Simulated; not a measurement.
# In2Pt (Damiaoite): how the settings move a relaxation

Aim: see which settings change the result for In2Pt (Damiaoite), by how much, and at what cost.

Program: an electronic-structure code. Level of theory: reference: DFT, PBEsol, PAW with the program's default frozen-core files, scalar-relativistic; relaxation of cell and atoms. These are calculated values, not measurements.

## 1. Starting point

Symmetry: Fm-3m, No. 225, cubic system. The conventional cell has a = 6.364 Å, b = 6.364 Å, c = 6.364 Å, α = 90.00°, β = 90.00°, γ = 90.00°. In (site symmetry -43m) has 4 Pt at 2.76 Å as nearest neighbours. Pt (site symmetry m-3m) has 8 In at 2.76 Å as nearest neighbours.

As a file:

```xyz
3
Lattice="0.0000 3.1820 3.1820 3.1820 0.0000 3.1820 3.1820 3.1820 0.0000" Properties=species:S:1:pos:R:3 pbc="T T T"
In    1.5910    1.5910    1.5910
In    4.7730    4.7730    4.7730
Pt    0.0000    0.0000    0.0000
```

## 2. The reference run

File input.yaml:

```yaml
crystal:
  lattice:
    - [0.0, 3.182, 3.182]
    - [3.182, 0.0, 3.182]
    - [3.182, 3.182, 0.0]
  atoms:
    - { symbol: In, position: [0.25, 0.25, 0.25] }
    - { symbol: In, position: [0.75, 0.75, 0.75] }
    - { symbol: Pt, position: [0.0, 0.0, 0.0] }
kpoints:
  mp_grid: { grid: [10, 10, 10] }
scf:
  occupations: { method: fermi_dirac, width: 0.08 }
hamiltonian:
  xc: pbesol
  pseudopotentials: { kind: paw }
relax:
  f_tol: 0.002
  max_steps: 80
  cell: {}
output:
  forces: true
  stress: true
  write_density: true
  write_potential: true
  elf: true
  volumetric_format: npy
```

Launch:

```bash
dft run input.yaml --threads 2 --pin off --max-ram 6144MiB --backend cpu --events-out ev --progress --plain --runs-dir out
```

The main lines of its log:

```text
[...]
Basis set: ecut = 420 eV, 1243 PW (Γ), exchange–correlation on 64×64×64 points (8 copies of the dense FFT grid, shifted against one another)
[...]
k-points: 47 of 1000
[...]
SCF iter   1: F=—  HF=-23436.102494 eV  |F-HF|=—  |Δ(HF+E_count)|=         —  Δρ=4.85e-3  dr2=1.41e-2  ethr=1.77e-3  ⟨swp⟩=6.1  Hψ=5270  notcnv=0
preconditioner: auto → LDOS  [metal: Δε(μ)=0.035 eV  Ē_g=14.012 eV  σ=0.080 eV  W_gap=0.11  n_scr=14 (ndim 8)  ℏωp=27.8 eV  f_vac=0.035  D(μ)=1.10/eV (n_scr^D=8)  β→1.0]
SCF iter   2: F=—  HF=-23436.101902 eV  |F-HF|=—  |Δ(HF+E_count)|=   5.92e-4  Δρ=4.00e-3  dr2=8.61e-3  ethr=3.19e-5  ⟨swp⟩=2.0  Hψ=2718  notcnv=0  defer=7
[...]
relax step   1: F+E_penalty+E_count = -23436.09856786 eV  Δ(F+E_penalty+E_count) = +0.000e0 eV  max|allowed force component| = 1.850e-17 eV/Å  Δτ_max = 0.0000 Å  P = +0.443 GPa  Ω = 64.436 Å³  (6 SCF iters, dr2 threshold 1.00e-7 eV, accepted)
[...]
relax step   2: F+E_penalty+E_count = -23436.09784892 eV  Δ(F+E_penalty+E_count) = +7.189e-4 eV  max|allowed force component| = 2.313e-16 eV/Å  Δτ_max = 0.0000 Å  P = -0.655 GPa  Ω = 65.100 Å³  energy of the carried Pulay correction = -2.549e-4 eV  (5 SCF iter
[...]
relax step   3: F+E_penalty+E_count = -23436.09882640 eV  Δ(F+E_penalty+E_count) = -2.585e-4 eV  max|allowed force component| = 1.511e-16 eV/Å  Δτ_max = 0.0000 Å  P = -0.006 GPa  Ω = 64.702 Å³  energy of the carried Pulay correction = -1.025e-4 eV  (7 SCF iter
[...]
SCF iter   3: F=—  HF=-23436.098952 eV  |F-HF|=—  |Δ(HF+E_count)|=   3.02e-9  Δρ=9.39e-7  dr2=3.54e-10  ethr=1.53e-11  ⟨swp⟩=2.0  Hψ=2108  notcnv=0
SCF iter   4: F=-23436.098952 eV  HF=-23436.098952 eV  |F-HF|=1.09e-11  |Δ(HF+E_count)|=  1.46e-10  Δρ=1.34e-7  dr2=7.57e-12  ethr=1.00e-12  ⟨swp⟩=5.1  Hψ=6450  notcnv=0
[...]
relax step   4: F+E_penalty+E_count = -23436.09895226 eV  Δ(F+E_penalty+E_count) = -1.259e-4 eV  max|allowed force component| = 1.588e-16 eV/Å  Δτ_max = 0.0000 Å  P = -0.007 GPa  Ω = 64.702 Å³  stress off target by 7.03e-3 GPa  SCF on the basis re-selected at 
[...]
SCF converged after 4 iterations
Free energy (F): -23436.098952 eV
[...]
E sigma→0 (E₀):  -23436.087366 eV
[...]
Fermi energy:    13.367443 eV
[...]
  P = ⅓ Tr σ = -0.0070 GPa (-0.070 kbar)
[...]
--- Relaxed structure (3 steps of the walk, 2 accepted, 1 SCFs on fresh bases) ---
[...]
```

It took 6.4 s on 2 threads of AMD EPYC 7R13 (Zen 3), shared host; peak memory 0.47 GiB.

## 3. Variant: symmetry.detect false, f_tol 0.05, max_displacement 0.05, accuracy medium

Edit input.yaml of step 2 so:

```diff
@@ -9,2 +9,3 @@
     - { symbol: Pt, position: [0.0, 0.0, 0.0] }
+  symmetry: { detect: false }
 kpoints:
@@ -17,5 +18,6 @@
 relax:
-  f_tol: 0.002
+  f_tol: 0.05
   max_steps: 80
   cell: {}
+  max_displacement: 0.05
 output:
@@ -23,5 +25,2 @@
   stress: true
-  write_density: true
-  write_potential: true
-  elf: true
-  volumetric_format: npy
+accuracy: medium
```

Launch:

```bash
dft run input.yaml --threads 2 --pin off --max-ram 6144MiB --backend cpu --events-out ev --progress --plain --runs-dir out
```

What it wrote, shortened:

```text
the start keeps a symmetry that the run doesn't impose, so 3 atoms are moved at random by 1.00e-2 Å, to let the relaxation leave a saddle point. relax.escape_saddle: false keeps them in place
[...]
Pseudopotentials: kind: paw
Pseudopotential: In, paw, valence charge 13, recommended cutoff 420 eV (normal), In.paw
Pseudopotential: Pt, paw, valence charge 18, recommended cutoff 420 eV (normal), Pt.paw
Functional definition: PBEsol
[...]
Crystal: 3 atoms, lattice volume = 64.436 Å³
Basis set: ecut = 420 eV, 1243 PW (Γ), exchange–correlation on 64×64×64 points (8 copies of the dense FFT grid, shifted against one another)
Bands: 27, of which v1, the nominal top of the filled ones, is band 22 counted from 1 (21 counted from 0)
Symmetry: 1 space group operations
k-points: 504 of 1000 (time reversal used)
[...]
SCF iter   1: F=—  HF=-23436.101273 eV  |F-HF|=—  |Δ(HF+E_count)|=         —  Δρ=4.85e-3  dr2=1.40e-2  ethr=1.77e-3  ⟨swp⟩=6.1  Hψ=56659  notcnv=0
[...]
relax step   1: F+E_penalty+E_count = -23436.09734468 eV  Δ(F+E_penalty+E_count) = +0.000e0 eV  max|allowed force component| = 1.091e-1 eV/Å  Δτ_max = 0.0000 Å  P = +0.455 GPa  Ω = 64.436 Å³  (6 SCF iters, dr2 threshold 1.00e-7 eV, accepted)
[...]
relax step   3: F+E_penalty+E_count = -23436.09883015 eV  Δ(F+E_penalty+E_count) = -1.485e-3 eV  max|allowed force component| = 2.072e-3 eV/Å  Δτ_max = 0.0126 Å  P = +0.015 GPa  Ω = 64.690 Å³  energy of the carried Pulay correction = -9.777e-5 eV  (8 SCF iters, accepted)
[...]
WARN: the relaxation ended near the 48 symmetry operations of its rattled start. A stable structure does so, and so can a saddle point along a move or strain that wasn't checked. `relax.random_displacement` or `relax.escape_saddle: true` tries the moves, and a distorted `crystal.lattice` a strain
SCF converged after 4 iterations
Free energy (F): -23436.098935 eV
[...]
E sigma→0 (E₀):  -23436.087351 eV
Entropy (-TS):   -0.023167 eV (-7.722 meV/atom)
Fermi energy:    13.370941 eV
[...]
--- Forces (eV/Å), atoms counted from 1 ---
  atom   1  In     0.00048566     0.00206919     0.00007618
  atom   2  In    -0.00041273    -0.00120667    -0.00050894
  atom   3  Pt    -0.00007293    -0.00086253     0.00043276
[...]
--- Stress (GPa, compression-positive) ---
        0.011835      -0.001935       0.002412
       -0.001935       0.017257       0.002974
        0.002412       0.002974       0.012479
  P = ⅓ Tr σ = 0.0139 GPa (0.139 kbar)
--- Relaxed structure (3 steps of the walk, 2 accepted, 1 SCFs on fresh bases) ---
  F+E_penalty+E_count = -23436.09893465 eV   max|allowed force component| = 2.069e-3 eV/Å   (the final SCF, on the basis selected at the relaxed cell)
  cell:  # Å, volume = 64.6900 Å³
    - [0.00035848833959650837, 3.185931520359132, 3.186201820381365]
    - [3.18649712954049, 9.903547714583329e-5, 3.186461273243816]
    - [3.186429917259328, 3.1861237609404207, 0.000166247758307523]
  atoms:
    - { symbol: In, position: [0.25070562942606966, 0.24987262429376617, 0.24995393891920759] }
    - { symbol: In, position: [0.7508333358703039, 0.7498180467048373, 0.7500275189892428] }
    - { symbol: Pt, position: [0.0007769401485308057, -0.0001802341618923211, 1.936018031643502e-5] }
```

It took 91 s on 2 threads of AMD EPYC 7R13 (Zen 3), shared host; peak memory 1.1 GiB.

Changing the use of symmetry, convergence setting, walk settings and accuracy level leaves the energy as it was (0.0 meV/atom).

## 4. Comparison

| run | ending | energy change | pressure (GPa) | gap (eV) | force (eV/Å) | cycles | time |
| --- | --- | --- | --- | --- | --- | --- | --- |
| reference | converged | 0 | 0.0 | 0.00 | 0.00 | 22 | 6.4 s |
| 1: symmetry.detect false, f_tol 0.05, max_displacement 0.05, accuracy medium | converged | 0.0 meV/atom | 0.0 | 0.00 | 0.00 | 23 | 91 s |

Times don't compare one to one where runs were asked for different outputs or read a saved state (see the inputs); cycles may leave out searches for a lower state.

Changing the use of symmetry, convergence setting, walk settings and accuracy level hardly moves the energy: 0.0 meV/atom.
